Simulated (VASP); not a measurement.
# PbI2 (P-3m1) in VASP: further runs

Runs on PbI2. Level: PBE+D3(BJ). Tasks: single point, relaxation of cell and atoms.

Everything below comes from runs of VASP 6.6.1. Logs are shortened: lines on timing, memory, paths and dates and some standing lists are left out, and cuts for length are marked.

## (1) The cell of the first run

It takes space group P-3m1 (No. 164, trigonal). Conventional cell: a = 4.557 Å, b = 4.557 Å, c = 6.960 Å, α = 90.00°, β = 90.00°, γ = 120.00°. Pb (site symmetry -3m) has 6 I at 3.24 Å within 4.3 Å. Within 4.3 Å of I (site symmetry 3m) lie 3 Pb at 3.24 Å and 3 I at 4.13 Å.

## (2) Single point, PBE+D3(BJ)

The input, INCAR:

```
PREC     = Accurate       # precision mode
ENCUT    = 520            # plane-wave cutoff, eV
EDIFF    = 1E-7           # SCF threshold, eV
ISMEAR   = 0              # smearing method
SIGMA    = 0.02           # smearing width, eV
LREAL    = False          # projectors in reciprocal space
LASPH    = True           # aspherical terms in the spheres
NELM     = 60             # most SCF steps
ALGO     = Normal         # electronic algorithm
ISIF     = 2              # what is computed and relaxed
LWAVE    = False          # write WAVECAR
LCHARG   = False          # write CHGCAR
GGA      = PE             # functional
IVDW     = 12             # dispersion correction
NBANDS   = 21             # bands
```

The input, KPOINTS:

```
regular mesh
0
Gamma
  6 6 4
```

The input, POSCAR:

```
PbI2
1.0
    4.5574682449      0.0000000000      0.0000000000
   -2.2787341225      3.9468832771      0.0000000000
    0.0000000000      0.0000000000      6.9603351677
Pb I
1 2
Direct
    0.0000000000      0.0000000000      0.0000000000
    0.3333333333      0.6666666667      0.2712467571
    0.6666666667      0.3333333333      0.7287532429
```

Potentials or basis: VASP PAW PBE potentials, release 64 (Pb_d, I).

The run is started by

```bash
$ cat potpaw_PBE.64/Pb_d/POTCAR potpaw_PBE.64/I/POTCAR > POTCAR
$ mpirun -np 1 vasp_std > vasp.out
```

OUTCAR:

```text
PREC = Accurate
   ENCUT = 520
   EDIFF = 1E-7
   ISMEAR = 0
   LREAL = False
   LASPH = True
   NELM = 60
   ISIF = 2
   GGA = PE
   IVDW = 12
 IVDW          = 12

 ion  position               nearest neighbor table
   1  0.000  0.000  0.000-   2 3.24   3 3.24   3 3.24   2 3.24   3 3.24   2 3.24
   2  0.333  0.667  0.271-   1 3.24   1 3.24   1 3.24
   3  0.667  0.333  0.729-   1 3.24   1 3.24   1 3.24

  LATTYP: Found a hexagonal cell.
 ALAT       =     4.5574682449
 C/A-ratio  =     1.5272372277

  Lattice vectors:

 A1 = (   4.5574682449,   0.0000000000,   0.0000000000)
 A2 = (  -2.2787341225,   3.9468832771,   0.0000000000)
 A3 = (   0.0000000000,   0.0000000000,   6.9603351677)

Analysis of symmetry for initial positions (statically):
=====================================================================
 Subroutine PRICEL returns:
 Original cell was already a primitive cell.

 Routine SETGRP: Setting up the symmetry group for a
 hexagonal supercell.

 Subroutine GETGRP returns: Found 12 space group operations
 (whereof 12 operations were pure point group operations)
 out of a pool of 24 trial point group operations.

The static configuration has the point symmetry D_3d.

Analysis of symmetry for dynamics (positions and initial velocities):
=====================================================================
 Subroutine PRICEL returns:
 Original cell was already a primitive cell.

 Routine SETGRP: Setting up the symmetry group for a
 hexagonal supercell.

 Subroutine GETGRP returns: Found 12 space group operations
 (whereof 12 operations were pure point group operations)
 out of a pool of 24 trial point group operations.

The dynamic configuration has the point symmetry D_3d.

 Subroutine INISYM returns: Found 12 space group operations
 (whereof 12 operations are pure point group operations),
 and found     1 'primitive' translations

----------------------------------------------------------------------------------------

                                     Primitive cell

  volume of cell :     125.2011

  direct lattice vectors                    reciprocal lattice vectors
     4.557468245  0.000000000  0.000000000     0.219420070  0.126682236  0.000000000
    -2.278734122  3.946883277  0.000000000     0.000000000  0.253364473  0.000000000
     0.000000000  0.000000000  6.960335168     0.000000000  0.000000000  0.143671242

  length of vectors
     4.557468245  4.557468245  6.960335168     0.253364473  0.253364473  0.143671242

  position of ions in fractional coordinates (direct lattice)
     0.000000000  0.000000000  0.000000000
     0.333333333  0.666666667  0.271246757
     0.666666667  0.333333333  0.728753243

  ion indices of the primitive-cell ions
   primitive index   ion index
                 1           1
                 2           2
                 3           3

----------------------------------------------------------------------------------------

 KPOINTS: regular mesh

Automatic generation of k-mesh.
 Grid dimensions read from file:
 generate k-points for:    6    6    4

 Generating k-lattice:

  Cartesian coordinates                     Fractional coordinates (reciprocal lattice)
     0.036570012  0.021113706  0.000000000     0.166666667  0.000000000  0.000000000
     0.000000000  0.042227412  0.000000000     0.000000000  0.166666667  0.000000000
     0.000000000  0.000000000  0.035917811     0.000000000  0.000000000  0.250000000

  Length of vectors
     0.042227412  0.042227412  0.035917811

  Shift w.r.t. Gamma in fractional coordinates (k-lattice)
     0.000000000  0.000000000  0.000000000

 Subroutine IBZKPT returns following result:
 ===========================================

 Found     24 irreducible k-points:

 Following reciprocal coordinates:
            Coordinates               Weight
  0.000000  0.000000  0.000000      1.000000
  0.166667 -0.000000  0.000000      6.000000
  0.333333  0.000000  0.000000      6.000000
  0.500000  0.000000  0.000000      3.000000
  0.166667  0.166667  0.000000      6.000000
  0.333333  0.166667  0.000000     12.000000
[... 16 lines left out ...]
  0.333333  0.166667  0.500000     12.000000
  0.333333  0.333333  0.500000      2.000000
   k-points           NKPTS =     24   k-points in BZ     NKDIM =     24   number of bands    NBANDS=     21
   number of dos      NEDOS =    301   number of ions     NIONS =      3
   total plane-waves  NPLWV =  69984
   dimension x,y,z NGX =    36 NGY =   36 NGZ =   54
   dimension x,y,z NGXF=    72 NGYF=   72 NGZF=  108
   ions per type =               1   2
   NGX,Y,Z   is equivalent  to a cutoff of  13.13, 13.13, 12.90 a.u.
   NGXF,Y,Z  is equivalent  to a cutoff of  26.26, 26.26, 25.80 a.u.
 SYSTEM =  unknown system
   PREC   = accura    normal or accurate (medium, high low for compatibility)
   ISTART =      0    job   : 0-new  1-cont  2-samecut
   ICHARG =      2    charge: 1-file 2-atom 10-const
   ISPIN  =      1    spin polarized calculation?
   LNONCOLLINEAR =      F non collinear calculations
   LSORBIT =      F    spin-orbit coupling
   LASPH  =      T    aspherical Exc in radial PAW
   ENCUT  =  520.0 eV  38.22 Ry    6.18 a.u.   8.47  8.47 12.94*2*pi/ulx,y,z
   NELM   =     60;   NELMIN=  2; NELMDL= -5     # of ELM steps
   EDIFF  = 0.1E-06   stopping-criterion for ELM
   LREAL  =      F    real-space projection
   EDIFFG = 0.1E-05   stopping-criterion for IOM
   NSW    =      0    number of steps for IOM
   IBRION =     -1    ionic relax: 0-MD 1-quasi-New 2-CG
   NFREE  =      0    steps in history (QN), initial steepest desc. (CG)
   ISIF   =      2    stress and relaxation
   ISYM   =      2    0-nonsym 1-usesym 2-fastsym
   POTIM  = 0.5000    time-step for ionic-motion
   TEBEG  =    0.0;   TEEND  =   0.0 temperature during run
   PSTRESS=    0.0 pullay stress
   NELECT =      28.0000    total number of electrons
   NUPDOWN=      -1.0000    fix difference up-down
   EMIN   =  10.00;   EMAX   =-10.00  energy-range for DOS
   EFERMI =   0.00;   METHOD = LEGACY
   ISMEAR =     0;   SIGMA  =   0.02  broadening in eV -4-tet -1-fermi 0-gaus
   EFERMI_NEDOS =   21; number of points for ismear=-14 and -15
   IALGO  =     38    algorithm
   IMIX   =      4    mixing-type and parameters
     AMIX     =   0.40;   BMIX     =  1.00
     AMIX_MAG =   1.60;   BMIX_MAG =  1.00
  volume/ion in A,a.u.               =      41.73       281.63
  Fermi-wavevector in a.u.,A,eV,Ry     =   0.993707  1.877833 13.435109  0.987453
  Thomas-Fermi vector in A             =   2.125607
   LORBIT       =      0    0 simple, 1 ext, 2 COOP (PROOUT), +10 PAW based schemes
   GGA     = PE    functional components
   LHFCALC =     F    Hartree Fock is set to
   AEXX    =    0.0000 exact exchange contribution
   IVDW    =    12    specifies the selected vdW correction
   LEPSILON=     F    determine dielectric tensor
   LRPA    =     F    only Hartree local field effects (RPA)
 non-spin polarized calculation
 Gauss-broadening in eV      SIGMA  =   0.02
  energy-cutoff  :      520.00
  volume of cell :      125.20
 maximum number of plane-waves:      3422
 NGX is ok and might be reduce to    36
   NGX = 17   NGY = 17   NGZ = 25

 number of electron      28.0000000 magnetization

 Free energy of the ion-electron system (eV)
  ---------------------------------------------------
  ext. energy  EPLUGINS =         0.00000000
  ---------------------------------------------------
  free energy    TOTEN  =        -8.55644703 eV

  energy without entropy =       -8.55644703  energy(sigma->0) =       -8.55644703

 E-fermi :   2.8636     XC(G=0):  -8.1543

 val. band max:        2.7542565700   @ k =   0.0000   0.0000   0.5000
 cond. band min:       4.9308313630   @ k =   0.0000   0.0000   0.5000
 fundamental gap:      2.1765747930
 Fermi energy:         2.8635745965

 k-point     1 :       0.0000    0.0000    0.0000
  band No.  band energies     occupation
      1     -13.4520      2.00000
      2     -13.4520      2.00000
      3     -13.4381      2.00000
      4     -13.4317      2.00000
      5     -13.4317      2.00000
      6      -9.4802      2.00000
[... 13 lines left out ...]
     20      10.4565      0.00000
     21      10.6362      0.00000

 k-point     2 :       0.1667   -0.0000    0.0000
  band No.  band energies     occupation
      1     -13.4606      2.00000
      2     -13.4485      2.00000
      3     -13.4359      2.00000
      4     -13.4332      2.00000
      5     -13.4307      2.00000
      6      -9.3587      2.00000
[... 13 lines left out ...]
     20      10.1593      0.00000
     21      10.6959      0.00000

 k-point     3 :       0.3333    0.0000    0.0000
  band No.  band energies     occupation
      1     -13.4796      2.00000
      2     -13.4448      2.00000
      3     -13.4390      2.00000
      4     -13.4269      2.00000
      5     -13.4252      2.00000
      6      -9.0607      2.00000
[... 13 lines left out ...]
     20      11.0678      0.00000
     21      11.5024      0.00000

 k-point     4 :       0.5000    0.0000    0.0000
  band No.  band energies     occupation
      1     -13.4893      2.00000
      2     -13.4444      2.00000
      3     -13.4407      2.00000
      4     -13.4232      2.00000
      5     -13.4210      2.00000
      6      -8.8418      2.00000
[... 13 lines left out ...]
     20      11.8231      0.00000
     21      12.4988      0.00000

 k-point     5 :       0.1667    0.1667    0.0000
  band No.  band energies     occupation
      1     -13.4713      2.00000
      2     -13.4488      2.00000
      3     -13.4354      2.00000
      4     -13.4327      2.00000
      5     -13.4256      2.00000
      6      -9.1465      2.00000
[... 13 lines left out ...]
     20      10.7422      0.00000
     21      11.4115      0.00000
[... 382 lines left out ...]
     20      10.9639      0.00000
     21      11.6489      0.00000

 k-point    22 :       0.1667    0.1667    0.5000
  band No.  band energies     occupation
      1     -13.4716      2.00000
      2     -13.4488      2.00000
      3     -13.4355      2.00000
      4     -13.4327      2.00000
      5     -13.4256      2.00000
      6      -8.9888      2.00000
[... 13 lines left out ...]
     20      10.4052      0.00000
     21      10.5901      0.00000

 k-point    23 :       0.3333    0.1667    0.5000
  band No.  band energies     occupation
      1     -13.4815      2.00000
      2     -13.4517      2.00000
      3     -13.4368      2.00000
      4     -13.4269      2.00000
      5     -13.4223      2.00000
      6      -8.7690      2.00000
[... 13 lines left out ...]
     20      10.8455      0.00000
     21      11.0164      0.00000

 k-point    24 :       0.3333    0.3333    0.5000
  band No.  band energies     occupation
      1     -13.4684      2.00000
      2     -13.4684      2.00000
      3     -13.4295      2.00000
      4     -13.4295      2.00000
      5     -13.4251      2.00000
      6      -8.6727      2.00000
[... 13 lines left out ...]
     20      10.4448      0.00000
     21      10.9096      0.00000

------------------------ aborting loop because EDIFF is reached ----------------------------------------

 Edisp (eV)   -0.91264

 E8    (eV) :    -0.4260

  FORCE on cell =-STRESS in cart. coord.  units (eV):
  Direction    XX          YY          ZZ          XY          YZ          ZX
  --------------------------------------------------------------------------------------
  -------------------------------------------------------------------------------------
  Total       0.01355     0.01355     0.02139    -0.00000     0.00000    -0.00000
  in kB       0.17342     0.17342     0.27374    -0.00000     0.00000    -0.00000
  external pressure =        0.21 kB  Pullay stress =        0.00 kB

 VOLUME and BASIS-vectors are now :
 -----------------------------------------------------------------------------
  energy-cutoff  :      520.00
  volume of cell :      125.20
      direct lattice vectors                 reciprocal lattice vectors
     4.557468245  0.000000000  0.000000000     0.219420070  0.126682236  0.000000000
    -2.278734122  3.946883277  0.000000000     0.000000000  0.253364473  0.000000000
     0.000000000  0.000000000  6.960335168     0.000000000  0.000000000  0.143671242

 POSITION                                       TOTAL-FORCE (eV/Angst)
 -----------------------------------------------------------------------------------
      0.00000      0.00000      0.00000        -0.000000      0.000000     -0.000000
     -0.00000      2.63126      1.88797        -0.000000      0.000000      0.003287
      2.27873      1.31563      5.07237         0.000000      0.000000     -0.003287
 -----------------------------------------------------------------------------------
    total drift:                               -0.000000     -0.000000      0.000000

  FREE ENERGIE OF THE ION-ELECTRON SYSTEM (eV)
  ---------------------------------------------------
  free  energy   TOTEN  =        -9.4690864631 eV

  energy  without entropy=       -9.4690864631  energy(sigma->0) =       -9.46908646
```

Run time: 64 s. Hardware: 1 thread of AMD EPYC 7R43 (Zen 3), shared host; peak memory 0.24 GiB.

What came out:

```
Free energy                : -9.4691 eV
Pressure                   : 0.0 GPa
Largest force              : 0.003 eV/Å
Band gap on the k mesh     : 2.18 eV
Dispersion energy per atom : -0.304 eV
```

Forces in eV/Å, atoms in the order of the input:
```
Pb   0.000  0.000  0.000
I    0.000  0.000  0.003
I    0.000  0.000 -0.003
```

Caveat: spin-orbit coupling is left out, which moves the levels of the heavy elements.

[end of part 1 of 2]
